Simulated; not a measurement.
Runs of the program on TiS2. The structure is trigonal, space group P-3m1 (No. 164). Conventional cell: a = 3.412 Å, b = 3.412 Å, c = 5.695 Å, α = 90.00°, β = 90.00°, γ = 120.00°. Ti (site symmetry -3m) is surrounded by 6 S at 2.43 Å. Around S (site symmetry 3m) lie 3 Ti at 2.43 Å.

```csv
level,U,gap on the mesh (eV),pressure (GPa),largest force (eV/Å)
PBEsol+U,Ti d U = 2 eV,(a),-1.7,0.23
PBEsol+U,Ti d U = 6 eV,0.99,3.2,(d)
PBEsol+U,Ti d U = 8 eV,1.68,(c),0.15
PBEsol+U,Ti d U = 4 eV,0.45,0.6,0.15
PBEsol,-,none,(b),0.27
```

Alike in all rows: task density of states; potentials or basis all-electron LAPW, scalar-relativistic; no spin polarisation; cell as given; k mesh 9 × 9 × 5; cutoff (eV) 230; smearing fermi-dirac 0.05 eV; basis error allowed 0.002 eV/atom.

Q: Estimate the missing entries.

A: (a) 0.09; (b) -3.6; (c) 6.0; (d) 0.02.

Caveats: the density of states is complete only up to the lowest level of the last band computed; U is the effective U less J, on atomic orbitals that reach past the spheres (some runs); an odd mesh through Γ misses points on the zone boundary, where band edges often lie (some runs).

A gap of «none» marks a metal or a gap under the smearing width.

Run times: 5 timed runs behind this (inputs of 3 atoms) took 8.3 to 12 s of wall time each (median 12 s), on 2 threads of Arm Neoverse V1. Launch command: `dft run input.yaml --threads 2 --pin off --max-ram 8192MiB --backend cpu --events-out ev --progress --plain --runs-dir out`. The hosts were shared, so the times are rough. The program was a development build.
